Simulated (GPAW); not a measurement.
# Sn2Ir (Fm-3m) in GPAW: reference runs

Aim: a first look at Sn2Ir with PBE, on the cell as given and on a disturbed one.

Program: GPAW 26.7.0. These are calculated values, not measurements. Logs are shortened: lines on timing, memory, paths and dates and some standing lists are left out, and cuts for length are marked. The log counts tension as positive stress, the text compression.

## (1) Starting point

The structure is cubic, space group Fm-3m (No. 225). The conventional cell has a = 6.338 Å, b = 6.338 Å, c = 6.338 Å, α = 90.00°, β = 90.00°, γ = 90.00°. Ir (site symmetry m-3m) is surrounded by 8 Sn at 2.74 Å. Around Sn (site symmetry -43m) lie 4 Ir at 2.74 Å.

## (2) Single point, PBE

Contents of run.py:

```python
from ase import Atoms
from ase.dft.bandgap import bandgap
from ase.io import write
from ase.units import Bohr, GPa
from gpaw import GPAW, PW
from gpaw.elf import elf_from_dft_calculation

atoms = Atoms(['Ir', 'Sn', 'Sn'],
              cell=[[0.0, 3.169, 3.169],
                    [3.169, 0.0, 3.169],
                    [3.169, 3.169, 0.0]],
              scaled_positions=[[0.0, 0.0, 0.0],
                                [0.75, 0.75, 0.75],
                                [0.25, 0.25, 0.25]],
              pbc=True)

calc = GPAW(mode=PW(600),
            xc='PBE',
            kpts={'size': (7, 7, 7), 'gamma': True},
            occupations={'name': 'fermi-dirac', 'width': 0.05},
            nbands=36,
            convergence={'density': 1e-05, 'energy': 1e-05},
            maxiter=150,
            txt='gpaw.txt')
atoms.calc = calc
energy = atoms.get_potential_energy()
forces = atoms.get_forces()
stress = atoms.get_stress()
calc.write('gs.gpw')
write('result.traj', atoms)
print(f'Energy: {energy:.6f} eV')
print('Forces (eV/A):')
print(forces.round(4))
print('Stress (GPa):', (stress / GPa).round(3))
print('Fermi level:', round(calc.get_fermi_level(), 4), 'eV')
print(f'Gap: {bandgap(calc)[0]:.4f} eV, direct: {bandgap(calc, direct=True)[0]:.4f} eV')

# fields on the real-space grid
write('density.cube', atoms, data=calc.get_pseudo_density() * Bohr**3)
write('potential.cube', atoms, data=calc.get_electrostatic_potential())
write('elf.cube', atoms, data=elf_from_dft_calculation(calc).data)
```

Potentials or basis: GPAW PAW data sets (gpaw-data 1.2.1), pw.

On the command line:

```
OMP_NUM_THREADS=1 python run.py
```

gpaw.txt:

```text
__  _  _
 | _ |_)|_||  |
 |__||  | ||/\| - 26.7.0

Input parameters:
  mode=PW(ecut=600.0),
  convergence={'density': 1e-05, 'energy': 1e-05},
  kpts=MonkhorstPack(size=(7, 7, 7), gamma=True),
  maxiter=150,
  nbands=36,
  occupations=Occupations(name='fermi-dirac', width=0.05),
  xc=XC(name='PBE')

Diagonalizing LCAO Hamiltonian
Converting LCAO to pw mode

                      Sn

            Sn

       Ir

Atoms  # Å, Bohr magnetons
|   | symbol |        x |        y |        z |    initial magnetic moments |
|---|--------|----------|----------|----------|-----------------------------|
| 0 |     Ir | 0.000000 | 0.000000 | 0.000000 | ( 0.0000,  0.0000,  0.0000) |
| 1 |     Sn | 4.753500 | 4.753500 | 4.753500 | ( 0.0000,  0.0000,  0.0000) |
| 2 |     Sn | 1.584500 | 1.584500 | 1.584500 | ( 0.0000,  0.0000,  0.0000) |

Unit cell  # Å
| periodic |        x |        y |        z |  lengths |    angles |
|----------|----------|----------|----------|----------|-----------|
|      yes | 0.000000 | 3.169000 | 3.169000 | 4.481643 | 60.000000 |
|      yes | 3.169000 | 0.000000 | 3.169000 | 4.481643 | 60.000000 |
|      yes | 3.169000 | 3.169000 | 0.000000 | 4.481643 | 60.000000 |

Number of symmetries: 48
Symmetry operations  # r_c * U_cc + t_c -> r_c
|    | kind |            matrix            |
|----|------|------------------------------|
|  0 |  σ   |  1, 0, 0,  1, 0,-1,  1,-1, 0 |
|  1 |  C2  |  1, 0, 0,  1,-1, 0,  1, 0,-1 |
|  2 |  E   |  1, 0, 0,  0, 1, 0,  0, 0, 1 |
|  3 |  σ   |  1, 0, 0,  0, 0, 1,  0, 1, 0 |
|  4 |  C4  |  1, 0,-1,  1, 0, 0,  1,-1, 0 |
|  5 |  S6  |  1, 0,-1,  1,-1, 0,  1, 0, 0 |
|  6 |  σ   |  1, 0,-1,  0, 1,-1,  0, 0,-1 |
|  7 |  C3  |  1, 0,-1,  0, 0,-1,  0, 1,-1 |
|  8 |  S6  |  1,-1, 0,  1, 0, 0,  1, 0,-1 |
|  9 |  C4  |  1,-1, 0,  1, 0,-1,  1, 0, 0 |
| 10 |  C3  |  1,-1, 0,  0,-1, 1,  0,-1, 0 |
| 11 |  σ   |  1,-1, 0,  0,-1, 0,  0,-1, 1 |
| 12 |  σ   |  0, 1, 0,  1, 0, 0,  0, 0, 1 |
| 13 |  C4  |  0, 1, 0,  0, 1,-1, -1, 1, 0 |
| 14 |  C3  |  0, 1, 0,  0, 0, 1,  1, 0, 0 |
| 15 |  S6  |  0, 1, 0, -1, 1, 0,  0, 1,-1 |
| 16 |  C2  |  0, 1,-1,  1, 0,-1,  0, 0,-1 |
| 17 |  σ   |  0, 1,-1,  0, 1, 0, -1, 1, 0 |
| 18 |  S4  |  0, 1,-1,  0, 0,-1,  1, 0,-1 |
| 19 |  C4  |  0, 1,-1, -1, 1, 0,  0, 1, 0 |
| 20 |  C3  |  0, 0, 1,  1, 0, 0,  0, 1, 0 |
| 21 |  σ   |  0, 0, 1,  0, 1, 0,  1, 0, 0 |
| 22 |  S6  |  0, 0, 1,  0,-1, 1, -1, 0, 1 |
| 23 |  C4  |  0, 0, 1, -1, 0, 1,  0,-1, 1 |
| 24 |  S4  |  0, 0,-1,  1, 0,-1,  0, 1,-1 |
| 25 |  C3  |  0, 0,-1,  0, 1,-1,  1, 0,-1 |
| 26 |  C2  |  0, 0,-1,  0,-1, 0, -1, 0, 0 |
| 27 |  S6  |  0, 0,-1, -1, 0, 0,  0,-1, 0 |
| 28 |  S4  |  0,-1, 1,  1,-1, 0,  0,-1, 0 |
| 29 |  C4  |  0,-1, 1,  0, 0, 1, -1, 0, 1 |
| 30 |  C2  |  0,-1, 1,  0,-1, 0,  1,-1, 0 |
| 31 |  σ   |  0,-1, 1, -1, 0, 1,  0, 0, 1 |
| 32 |  C3  |  0,-1, 0,  1,-1, 0,  0,-1, 1 |
| 33 |  S6  |  0,-1, 0,  0, 0,-1, -1, 0, 0 |
| 34 |  S4  |  0,-1, 0,  0,-1, 1,  1,-1, 0 |
| 35 |  C2  |  0,-1, 0, -1, 0, 0,  0, 0,-1 |
| 36 |  C2  | -1, 1, 0,  0, 1, 0,  0, 1,-1 |
| 37 |  S6  | -1, 1, 0,  0, 1,-1,  0, 1, 0 |
| 38 |  S4  | -1, 1, 0, -1, 0, 1, -1, 0, 0 |
| 39 |  C3  | -1, 1, 0, -1, 0, 0, -1, 0, 1 |
| 40 |  S6  | -1, 0, 1,  0, 0, 1,  0,-1, 1 |
| 41 |  C2  | -1, 0, 1,  0,-1, 1,  0, 0, 1 |
| 42 |  C3  | -1, 0, 1, -1, 1, 0, -1, 0, 0 |
| 43 |  S4  | -1, 0, 1, -1, 0, 0, -1, 1, 0 |
| 44 |  C2  | -1, 0, 0,  0, 0,-1,  0,-1, 0 |
| 45 |  i   | -1, 0, 0,  0,-1, 0,  0, 0,-1 |
| 46 |  σ   | -1, 0, 0, -1, 1, 0, -1, 0, 1 |
| 47 |  C2  | -1, 0, 0, -1, 0, 1, -1, 1, 0 |

BZ-sampling:
  Number of BZ points: 343
  Number of IBZ points: 20

  Monkhorst-Pack size: [7, 7, 7]
  Monkhorst-Pack shift: [0, 0, 0]

K-points  # in reciprocal-cell coordinates
|     |                                coordinates |     weight |
|-----|--------------------------------------------|------------|
|   0 | (  0.00000000,   0.00000000,   0.00000000) | 0.00291545 |
|   1 | (  0.14285714,   0.14285714,   0.00000000) | 0.01749271 |
|   2 | (  0.14285714,   0.14285714,   0.14285714) | 0.02332362 |
|   3 | (  0.28571429,   0.14285714,   0.14285714) | 0.03498542 |
|   4 | (  0.28571429,   0.28571429,   0.00000000) | 0.01749271 |
|   5 | (  0.28571429,   0.28571429,   0.14285714) | 0.06997085 |
|   6 | (  0.28571429,   0.28571429,   0.28571429) | 0.02332362 |
|   7 | (  0.42857143,  -0.28571429,  -0.28571429) | 0.03498542 |
|   8 | (  0.42857143,   0.28571429,  -0.42857143) | 0.13994169 |
|   9 | (  0.42857143,   0.28571429,  -0.28571429) | 0.06997085 |
| ... |                                            |            |
|  19 | (  0.42857143,   0.42857143,   0.42857143) | 0.02332362 |

Plane wave coefficients: 2141
Cutoff: 600.0 eV

Spin-components: 1 (collinear spins)
Bands:           36
Projectors:      18
Spin-degeneracy: 2
Datatype:        complex128

Parallelization:
  kpt:    1
  domain: 1
  band:   1

Density:
  Valence electrons: 43.0
  Components: 1
  Grid points: [27 27 27]
  Charge: 0.0  # |e|

Potential:
  Grid points: [27 27 27]

species:
  Ir:
    name:    Iridium
    Z:       77.0
    valence: 15
    core:    62
    charge:  0.0  # [|e|]
    compensation charges:
      type: gauss
      rc: 0.40  # [Å]
      lmax: 2
    cutoffs:
      filter: 2.40  # [Å]
      core: 2.36  # [Å]
    projectors
    | kind |    occ | energy [eV] | rcut [Å] |
    |------|--------|-------------|----------|
    |   6s |  2.000 |      -6.307 |    1.296 |
    |   5p |  6.000 |     -54.741 |    1.328 |
    |   6p |  0.000 |      -1.224 |    1.328 |
    |   5d |  7.000 |      -7.169 |    1.286 |
    |    s |        |      20.905 |    1.296 |
    |    d |        |      20.043 |    1.286 |

    Using partial waves for Ir as LCAO basis

  Sn:
    name:    Tin
    Z:       50.0
    valence: 14
    core:    36
    charge:  0.0  # [|e|]
    compensation charges:
      type: gauss
      rc: 0.38  # [Å]
      lmax: 2
    cutoffs:
      filter: 2.23  # [Å]
      core: 2.35  # [Å]
    projectors
    | kind |    occ | energy [eV] | rcut [Å] |
    |------|--------|-------------|----------|
    |   5s |  2.000 |     -10.538 |    1.201 |
    |   5p |  2.000 |      -3.696 |    1.270 |
    |   4d | 10.000 |     -25.845 |    1.185 |
    |    s |        |      16.674 |    1.201 |
    |    p |        |      23.515 |    1.270 |
    |    d |        |       1.367 |    1.185 |

    Using partial waves for Sn as LCAO basis

Reference energy: -820506.235950  # eV

eigensolver:
  PPCG
  Converge bands: occupied
  niter=2

density mixing:
  MSR1-Mixer
  Pratt-step length: 0.05
  Maximum mixing coefficient: 0.75
  Old densities: 10
  SVD Regularization: 0.005
  Good broyden scale: 1.0
  Trust region scale: 1.0
  Backstep threshold: 4.0
  History deletion threshold: 6.0
  Fourier metric: weight=20.0, sigma=0.015

occupation numbers:
  Fermi-Dirac:
    width: 0.0500  # eV

poisson solver:
  ecut: 4800.0  # eV

xc functional:
  name: PBE with 2 nearest neighbor stencil

convergence criteria:
[... 6 lines left out ...]
|iter     | |      energy | eigst |  dens |
|---------|-|-------------|-------|-------|
|iter:   1| |  -18.979763 | +0.35 |       |
|iter:   2| |  -18.804567 | -1.68 | -1.27 |
|iter:   3| |  -18.341934 | -2.05 | -1.33 |
|iter:   4| |  -18.303575 | -2.94 | -1.65 |
|iter:   5| |  -18.307497 | -3.07 | -1.94 |
|iter:   6| |  -18.309446 | -4.16 | -2.53 |
|iter:   7| |  -18.309799 | -4.63 | -2.97 |
|iter:   8| |  -18.309808c| -6.13 | -3.80 |
|iter:   9| |  -18.309808c| -7.51c| -4.51 |
|iter:  10| |  -18.309809c| -7.61c| -4.97 |
|iter:  11| |  -18.309809c| -8.22c| -6.17c|

Converged in 11 steps
Energy contributions relative to reference atoms: (reference = -820506.235950)

Energy contributions:
  Kinetic:          24.149632
  Coulomb:         -19.943948
  Zero:             -0.305978
  External:          0.000000
  Xc:              -22.205904
  Entropy:          -0.007222
  Spinorbit:         0.000000
  ----------------------------
  Free energy:     -18.313419
  Extrapolated:    -18.309809

dipole moment: (-22.827985, -22.827985, -22.827985)  # |e|*Ang

Fermi level: 9.295
Eigenvalues  # (at kpt = [0.000, 0.000, 0.000])
| band index |      eig [eV] | occ [0-2] |
|------------|---------------|-----------|
|          0 |       -39.245 |     2.000 |
|        ... |               |           |
|         12 |       -11.837 |     2.000 |
|         13 |        -2.228 |     2.000 |
|         14 |         4.909 |     2.000 |
|         15 |         4.909 |     2.000 |
|         16 |         4.909 |     2.000 |
|         17 |         7.142 |     2.000 |
|         18 |         7.142 |     2.000 |
|         19 |         7.155 |     2.000 |
|         20 |        12.919 |     0.000 |
|         21 |        12.919 |     0.000 |
|         22 |        12.919 |     0.000 |
|         23 |        13.239 |     0.000 |
|         24 |        13.239 |     0.000 |
|         25 |        13.239 |     0.000 |
|         26 |        13.885 |     0.000 |
|         27 |        13.885 |     0.000 |
|        ... |               |           |
|         35 |        26.419 |     0.000 |

No gap
No difference between direct/indirect transitions

Forces  # eV/Ang
|        x |        y |       z |
|----------|----------|---------|
|  0.00000 |  0.00000 | 0.00000 |  # Ir   0
| -0.00000 |  0.00000 | 0.00000 |  # Sn   1
| -0.00000 | -0.00000 | 0.00000 |  # Sn   2

Stress tensor  # eV/Ang^3
|         x |         y |         z |
|-----------|-----------|-----------|
| -0.028702 | -0.000000 |  0.000000 |
| -0.000000 | -0.028702 |  0.000000 |
|  0.000000 |  0.000000 | -0.028702 |

# Writing to gs.gpw (mode='')
```

It took 36 s on 1 thread of Arm Neoverse V2, shared host; peak memory 0.2 GiB.

What came out:

```yaml
Free_energy: -18.3134 eV
Pressure: 4.6 GPa
Band_gap_on_the_k_mesh: none (metal or under the smearing width)
```

Levels at points of the mesh, in eV from the Fermi level:
| k point | band 20 | band 21 | band 22 | band 23 | band 24 | band 25 |
| --- | --- | --- | --- | --- | --- | --- |
| (0.00, 0.00, 0.00) | -2.14 | 3.62 | 3.62 | 3.62 | 3.94 | 3.94 |

Spin-orbit coupling is left out, which matters for the levels of Ir.

## (3) Single point, PBE (atoms moved at random, drawn with an rms of 0.05 Å)

Changes to run.py since step 2:

```diff
@@ -3,5 +3,4 @@
 from ase.io import write
-from ase.units import Bohr, GPa
+from ase.units import GPa
 from gpaw import GPAW, PW
-from gpaw.elf import elf_from_dft_calculation
 
@@ -11,5 +10,5 @@
                     [3.169, 3.169, 0.0]],
-              scaled_positions=[[0.0, 0.0, 0.0],
-                                [0.75, 0.75, 0.75],
-                                [0.25, 0.25, 0.25]],
+              scaled_positions=[[-0.014334, 0.012736, -0.00451],
+                                [0.759285, 0.747692, 0.736203],
+                                [0.247168, 0.257544, 0.245943]],
               pbc=True)
@@ -36,6 +35 @@
 print(f'Gap: {bandgap(calc)[0]:.4f} eV, direct: {bandgap(calc, direct=True)[0]:.4f} eV')
-
-# fields on the real-space grid
-write('density.cube', atoms, data=calc.get_pseudo_density() * Bohr**3)
-write('potential.cube', atoms, data=calc.get_electrostatic_potential())
-write('elf.cube', atoms, data=elf_from_dft_calculation(calc).data)
```

Potentials or basis: GPAW PAW data sets (gpaw-data 1.2.1), pw.

On the command line:

```
OMP_NUM_THREADS=1 python run.py
```

gpaw.txt:

```text
__  _  _
 | _ |_)|_||  |
 |__||  | ||/\| - 26.7.0

Input parameters:
  mode=PW(ecut=600.0),
  convergence={'density': 1e-05, 'energy': 1e-05},
  kpts=MonkhorstPack(size=(7, 7, 7), gamma=True),
  maxiter=150,
  nbands=36,
  occupations=Occupations(name='fermi-dirac', width=0.05),
  xc=XC(name='PBE')

Diagonalizing LCAO Hamiltonian
Converting LCAO to pw mode

                     Sn

            Sn

       Ir

Atoms  # Å, Bohr magnetons
|   | symbol |        x |         y |         z |    initial magnetic moments |
|---|--------|----------|-----------|-----------|-----------------------------|
| 0 |     Ir | 0.026068 | -0.059717 | -0.005064 | ( 0.0000,  0.0000,  0.0000) |
| 1 |     Sn | 4.702463 |  4.739201 |  4.775610 | ( 0.0000,  0.0000,  0.0000) |
| 2 |     Sn | 1.595550 |  1.562669 |  1.599432 | ( 0.0000,  0.0000,  0.0000) |

Unit cell  # Å
| periodic |        x |        y |        z |  lengths |    angles |
|----------|----------|----------|----------|----------|-----------|
|      yes | 0.000000 | 3.169000 | 3.169000 | 4.481643 | 60.000000 |
|      yes | 3.169000 | 0.000000 | 3.169000 | 4.481643 | 60.000000 |
|      yes | 3.169000 | 3.169000 | 0.000000 | 4.481643 | 60.000000 |

Number of symmetries: 1
Symmetry operations  # r_c * U_cc + t_c -> r_c
|   | kind |            matrix            |
|---|------|------------------------------|
| 0 |  E   |  1, 0, 0,  0, 1, 0,  0, 0, 1 |

BZ-sampling:
  Number of BZ points: 343
  Number of IBZ points: 172

  Monkhorst-Pack size: [7, 7, 7]
  Monkhorst-Pack shift: [0, 0, 0]

K-points  # in reciprocal-cell coordinates
|     |                                coordinates |     weight |
|-----|--------------------------------------------|------------|
|   0 | (  0.00000000,   0.00000000,   0.00000000) | 0.00291545 |
|   1 | (  0.00000000,   0.00000000,   0.14285714) | 0.00583090 |
|   2 | (  0.00000000,   0.00000000,   0.28571429) | 0.00583090 |
|   3 | (  0.00000000,   0.00000000,   0.42857143) | 0.00583090 |
|   4 | (  0.00000000,   0.14285714,  -0.42857143) | 0.00583090 |
|   5 | (  0.00000000,   0.14285714,  -0.28571429) | 0.00583090 |
|   6 | (  0.00000000,   0.14285714,  -0.14285714) | 0.00583090 |
|   7 | (  0.00000000,   0.14285714,   0.00000000) | 0.00583090 |
|   8 | (  0.00000000,   0.14285714,   0.14285714) | 0.00583090 |
|   9 | (  0.00000000,   0.14285714,   0.28571429) | 0.00583090 |
| ... |                                            |            |
| 171 | (  0.42857143,   0.42857143,   0.42857143) | 0.00583090 |

Plane wave coefficients: 2141
Cutoff: 600.0 eV

Spin-components: 1 (collinear spins)
Bands:           36
Projectors:      18
Spin-degeneracy: 2
Datatype:        complex128

Parallelization:
  kpt:    1
  domain: 1
  band:   1

Density:
  Valence electrons: 43.0
  Components: 1
  Grid points: [27 27 27]
  Charge: 0.0  # |e|

Potential:
  Grid points: [27 27 27]

species:
  Ir:
    name:    Iridium
    Z:       77.0
    valence: 15
    core:    62
    charge:  0.0  # [|e|]
    compensation charges:
      type: gauss
      rc: 0.40  # [Å]
      lmax: 2
    cutoffs:
      filter: 2.40  # [Å]
      core: 2.36  # [Å]
    projectors
    | kind |    occ | energy [eV] | rcut [Å] |
    |------|--------|-------------|----------|
    |   6s |  2.000 |      -6.307 |    1.296 |
    |   5p |  6.000 |     -54.741 |    1.328 |
    |   6p |  0.000 |      -1.224 |    1.328 |
    |   5d |  7.000 |      -7.169 |    1.286 |
    |    s |        |      20.905 |    1.296 |
    |    d |        |      20.043 |    1.286 |

    Using partial waves for Ir as LCAO basis

  Sn:
    name:    Tin
    Z:       50.0
    valence: 14
    core:    36
    charge:  0.0  # [|e|]
    compensation charges:
      type: gauss
      rc: 0.38  # [Å]
      lmax: 2
    cutoffs:
      filter: 2.23  # [Å]
      core: 2.35  # [Å]
    projectors
    | kind |    occ | energy [eV] | rcut [Å] |
    |------|--------|-------------|----------|
    |   5s |  2.000 |     -10.538 |    1.201 |
    |   5p |  2.000 |      -3.696 |    1.270 |
    |   4d | 10.000 |     -25.845 |    1.185 |
    |    s |        |      16.674 |    1.201 |
    |    p |        |      23.515 |    1.270 |
    |    d |        |       1.367 |    1.185 |

    Using partial waves for Sn as LCAO basis

Reference energy: -820506.235950  # eV

eigensolver:
  PPCG
  Converge bands: occupied
  niter=2

density mixing:
  MSR1-Mixer
  Pratt-step length: 0.05
  Maximum mixing coefficient: 0.75
  Old densities: 10
  SVD Regularization: 0.005
  Good broyden scale: 1.0
  Trust region scale: 1.0
  Backstep threshold: 4.0
  History deletion threshold: 6.0
  Fourier metric: weight=20.0, sigma=0.015

occupation numbers:
  Fermi-Dirac:
    width: 0.0500  # eV

poisson solver:
  ecut: 4800.0  # eV

xc functional:
  name: PBE with 2 nearest neighbor stencil

convergence criteria:
[... 6 lines left out ...]
|iter     | |      energy | eigst |  dens |
|---------|-|-------------|-------|-------|
|iter:   1| |  -18.950814 | +0.35 |       |
|iter:   2| |  -18.776281 | -1.67 | -1.27 |
|iter:   3| |  -18.311702 | -2.04 | -1.33 |
|iter:   4| |  -18.272693 | -2.93 | -1.65 |
|iter:   5| |  -18.276484 | -3.06 | -1.94 |
|iter:   6| |  -18.278475 | -4.15 | -2.53 |
|iter:   7| |  -18.278847 | -4.62 | -2.96 |
|iter:   8| |  -18.278858c| -6.09 | -3.78 |
|iter:   9| |  -18.278859c| -7.49c| -4.50 |
|iter:  10| |  -18.278859c| -7.63c| -4.97 |
|iter:  11| |  -18.278859c| -8.22c| -6.12c|

Converged in 11 steps
Energy contributions relative to reference atoms: (reference = -820506.235950)

Energy contributions:
  Kinetic:          24.629123
  Coulomb:         -20.347176
  Zero:             -0.307319
  External:          0.000000
  Xc:              -22.248969
  Entropy:          -0.009037
  Spinorbit:         0.000000
  ----------------------------
  Free energy:     -18.283378
  Extrapolated:    -18.278859

dipole moment: (0.136406, 21.803546, 0.150996)  # |e|*Ang

Fermi level: 9.292
Eigenvalues  # (at kpt = [0.000, 0.000, 0.000])
| band index |      eig [eV] | occ [0-2] |
|------------|---------------|-----------|
|          0 |       -39.271 |     2.000 |
|        ... |               |           |
|         12 |       -11.835 |     2.000 |
|         13 |        -2.232 |     2.000 |
|         14 |         4.866 |     2.000 |
|         15 |         4.894 |     2.000 |
|         16 |         4.941 |     2.000 |
|         17 |         7.130 |     2.000 |
[... 8 lines left out ...]
|         26 |        13.818 |     0.000 |
|         27 |        13.932 |     0.000 |
|        ... |               |           |
|         35 |        26.484 |     0.000 |

No gap
No difference between direct/indirect transitions

Forces  # eV/Ang
|        x |        y |        z |
|----------|----------|----------|
| -0.40844 |  0.34713 |  0.16226 |  # Ir   0
|  0.54386 | -0.19485 | -0.08420 |  # Sn   1
| -0.13535 | -0.15226 | -0.07805 |  # Sn   2

Stress tensor  # eV/Ang^3
|         x |         y |         z |
|-----------|-----------|-----------|
| -0.031209 |  0.000498 | -0.000156 |
|  0.000498 | -0.030048 |  0.006485 |
| -0.000156 |  0.006485 | -0.030295 |

# Writing to gs.gpw (mode='')
```

It took 4.6 min on 1 thread of Arm Neoverse V2, shared host; peak memory 0.45 GiB.

Results:

| Item | Value |
| --- | --- |
| Free energy | -18.2834 eV |
| Pressure | 4.9 GPa |
| Largest force | 0.584 eV/Å |
| Band gap on the k mesh | none (metal or under the smearing width) |

Forces on the atoms (eV/Å):
```
Ir  -0.408  0.347  0.162
Sn   0.544 -0.195 -0.084
Sn  -0.135 -0.152 -0.078
```

Stress tensor (GPa, compression positive):
```
 5.00 -0.08  0.03
-0.08  4.81 -1.04
 0.03 -1.04  4.85
```

Levels at points of the mesh, in eV from the Fermi level:
```
           k point  band 18  band 19  band 20  band 21  band 22  band 23  band 24  band 25  band 26  band 27
(0.00, 0.00, 0.00)    -2.16    -2.16    -2.12     3.48     3.64     3.77     3.82     3.91     3.95     4.53
```

Spin-orbit coupling is left out, which matters for the levels of Ir.
